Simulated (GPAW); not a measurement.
The system is TaS2.

```
CELL_PARAMETERS angstrom
3.35000 0.00000 0.00000
-1.67500 2.90119 0.00000
0.00000 0.00000 5.86000
ATOMIC_POSITIONS crystal
Ta 0.00000 0.00000 0.00000
S 0.66667 0.33333 0.75000
S 0.33333 0.66667 0.25000
```

| Quantity | Value |
| --- | --- |
| Program | GPAW 26.7.0 |
| Task | relaxation of cell and atoms |
| Functional | LDA |
| Potentials or basis | the program's PAW data sets (release 1.2.1) made for this functional |
| Cutoff | 600 eV |
| Basis | pw |
| k mesh | 9 × 9 × 5 |
| Occupations | fermi-dirac, width 0.05 eV |
| Spin | no spin polarisation |

At the start: pressure 1.3 GPa; volume 18.98 Å³/atom.

Problem. How do energy, volume and symmetry change on relaxing?

Solution. Over 26 steps the energy falls by 22.3 meV/atom and the volume is 17.88 Å³/atom (-5.8 %); space group P-3m1 (No. 164, to 0.05 Å).

The path:
```
step  energy change (eV)  largest force (eV/Å)  pressure (GPa)  volume (Å³)
   1              0.0000                0.7664            1.30        56.95
   2             -0.0133                0.6007            0.36        57.04
   3             -0.0296                0.3220           -1.15        57.15
   4             -0.0391                0.0204           -2.64        57.14
   5             -0.0432                0.1912           -3.39        56.87
   6             -0.0489                0.2601           -3.11        56.31
   7             -0.0563                0.1872           -1.84        55.55
   8             -0.0590                0.0096            0.14        54.68
   9             -0.0591                0.0080            0.14        54.69
  10             -0.0593                0.0048            0.13        54.69
  11             -0.0596                0.0001            0.12        54.70
  12             -0.0600                0.0056            0.11        54.70
  13             -0.0605                0.0119            0.09        54.71
  14             -0.0610                0.0186            0.07        54.73
  15             -0.0615                0.0249            0.04        54.74
  16             -0.0621                0.0312           -0.01        54.75
  17             -0.0627                0.0368           -0.07        54.76
  18             -0.0633                0.0411           -0.15        54.77
  19             -0.0638                0.0435           -0.24        54.77
  20             -0.0643                0.0445           -0.33        54.74
  21             -0.0648                0.0448           -0.39        54.69
  22             -0.0653                0.0448           -0.40        54.58
  23             -0.0658                0.0438           -0.35        54.42
  24             -0.0664                0.0386           -0.25        54.21
  25             -0.0669                0.0242           -0.12        53.95
  26             -0.0670                0.0031            0.01        53.65
```

Final structure:
```cif
data_structure
_symmetry_space_group_name_H-M 'P 1'
_symmetry_Int_Tables_number 1
_cell_length_a 3.2919
_cell_length_b 3.2919
_cell_length_c 5.7161
_cell_angle_alpha 90.000
_cell_angle_beta 90.000
_cell_angle_gamma 120.000
_cell_volume 53.65
loop_
_atom_site_label
_atom_site_type_symbol
_atom_site_fract_x
_atom_site_fract_y
_atom_site_fract_z
_atom_site_occupancy
Ta1 Ta 0.00000 0.00000 0.00000 1
S1 S 0.66667 0.33333 0.73137 1
S2 S 0.33333 0.66667 0.26863 1
```

Caveat: the real-space grid changes only in steps as the cell moves.

Run time: the LDA cell relaxation behind this (3 atoms in its input) needed 14 min (wall time) on one thread of Arm Neoverse V1. The host was shared, so the time is rough.
